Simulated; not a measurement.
# Al2Ru: further runs on the relaxed cell

The task here is to estimate one member of a computed series from the others.

Method: DFT PBE, scalar-relativistic, plane waves, PAW.

1 further run of the same task is left out (set aside as unsound or not needed).

## The system as given

Symmetry: I4/mmm, No. 139, tetragonal system. The conventional cell has a = 3.150 Å, b = 3.150 Å, c = 8.474 Å, α = 90.00°, β = 90.00°, γ = 90.00°. Around Al (site symmetry 4mm) lie 5 Ru at 2.60 to 2.89 Å and 5 Al at 2.70 to 2.71 Å. Ru (site symmetry 4/mmm) is surrounded by 10 Al at 2.60 to 2.89 Å.

As a file:

```xyz
3
Lattice="-1.5749 1.5749 4.2372 1.5749 -1.5749 4.2372 1.5749 1.5749 -4.2372" Properties=species:S:1:pos:R:3 pbc="T T T"
Al    0.0000    0.0000    5.5877
Al    0.0000    0.0000    2.8868
Ru    0.0000    0.0000    0.0000
```

It goes back to an entry of the Materials Project, which need not be the stable form.

This cell was relaxed beforehand with the same method: volume 14.01 Å³/atom, gap on the mesh none (metal).

Set-up of the first run:

input.yaml

```yaml
crystal:
  lattice:
    - [-1.5589479536, 1.5589479536, 4.19443348]
    - [1.5589479536, -1.5589479536, 4.19443348]
    - [1.5589479536, 1.5589479536, -4.19443348]
  atoms:
    - { symbol: Al, position: [0.6593576076, 0.6593576076, 0.0] }
    - { symbol: Al, position: [0.3406423924, 0.3406423924, 0.0] }
    - { symbol: Ru, position: [0.0, 0.0, 0.0] }
basis:
  ecutwfc: 420
kpoints:
  mp_grid: { grid: [18, 18, 18] }
hamiltonian:
  xc: pbe
scf:
  occupations: { method: gaussian, width: 0.1 }
output:
  forces: true
  stress: true
  eigenvalues: true
  write_density: true
  write_potential: true
  elf: true
  volumetric_format: npy
relax:
  adjacent_minimum: "off"
  f_tol: 0.01
  max_steps: 30
  cell: { stress_tol: 0.1, fix: [volume] }
```

Command:

```sh
$ dft run input.yaml --threads 1 --pin off --max-ram 2560MiB --backend cpu --events-out ev --progress --plain --runs-dir out
```

Among the steps run: The cell scaled to 0.97 of its volume; Point at V/V0 = 1.03; Volume × 0.94; Volume × 1.06; Point at V/V0 = 0.91; The cell scaled to 1.10 of its volume; Point at V/V0 = 0.88.

One of the session's tables, all rows but one given; the rest of the session is left out.

It belongs to the step «Equation of state». 

```
volume (Å³/atom)  energy above the lowest point (meV/atom)  pressure (GPa)
          12.331                                     132.9           28.37
          12.751                                      70.4           19.47
          13.171                                      29.5           11.91
          13.592                                       7.0            5.48
          14.012                                       0.0            0.02
          14.432                                         ?               ?
          14.853                                      23.7           -8.54
          15.413                                      61.4          -12.83
```

Q: Estimate the row for volume (Å³/atom) = 14.432 from the others.

Worked estimate for «energy above the lowest point (meV/atom)». A straight line through the neighbours (14.012, 0.0) and (14.853, 23.7) gives 0.0 + (23.7 − 0.0) × (14.432 − 14.012) / (14.853 − 14.012) = 11.8; a parabola fitted to 4 rows on both sides gives 6.4.

The run gave: energy above the lowest point (meV/atom): 6.2; pressure (GPa): -4.62. In «energy above the lowest point (meV/atom)» the line misses by +5.6 and the parabola by +0.2.

Wall times with 3 atoms in the input, where recorded: PBE fixed-volume relaxation (7 runs), 50 to 75 s each on one thread (processor not recorded); PBE cell relaxation, 3.1 min on one thread of Arm Neoverse N1. This isn't a like-for-like benchmark. Some hosts were shared, and the program was a development build.
